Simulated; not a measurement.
CuCl2: single point with r2SCAN0 form with a typed share of exact exchange

The system is CuCl2.

```
Cu Cl
1.0
    -2.25486    2.25486    6.85990
     2.25486   -2.25486    6.85990
     2.25486    2.25486   -6.85990
Cu Cl
1 2
Direct
  0.00000 0.00000 0.00000
  0.00000 0.50000 0.50000
  0.50000 0.00000 0.50000
```

Measurements of this composition are mostly on another form, of space group No. 12.

```
Program                 : unnamed code
Task                    : single point
Functional              : r2SCAN0 form with a typed share of exact exchange
Potentials or basis     : built-in PAW
Cutoff                  : 500 eV (not typed: the program's choice for these potentials)
k mesh                  : 5 × 5 × 5
Occupations             : fermi-dirac, width 0.05 eV
Spin                    : no spin polarisation
Share of exact exchange : 0.35
```

The pressure is -0.6 GPa. The band gap on the k mesh is none (metal or under the smearing width).

Stress tensor (GPa, compression positive):
```
-0.93  0.00  0.00
 0.00 -0.93  0.00
 0.00  0.00 -0.01
```

Levels at points of the mesh, in eV from the Fermi level:
```csv
k point,band 15,band 16,band 17,band 18,band 19,band 20
"(0.00, 0.00, 0.00)",-2.10,-1.53,-1.53,5.65,7.71,10.26
```

It took 87 s on 2 threads of Intel(R) Xeon(R) 6975P-C (Granite Rapids), on a shared host, peak memory 4.6 GiB.

Caveat: the k mesh is coarse (spacing up to 0.39 Å⁻¹), so the values aren't converged, least of all with exact exchange; an odd number of electrons without spin polarisation forces a metal; a magnetic or distorted state may lie lower; the run has no spin polarisation; the PAW data sets come from PBE, with cores solved anew for the run's functional, which leaves a small shift of forces and pressure; the thresholds are loose for stress.
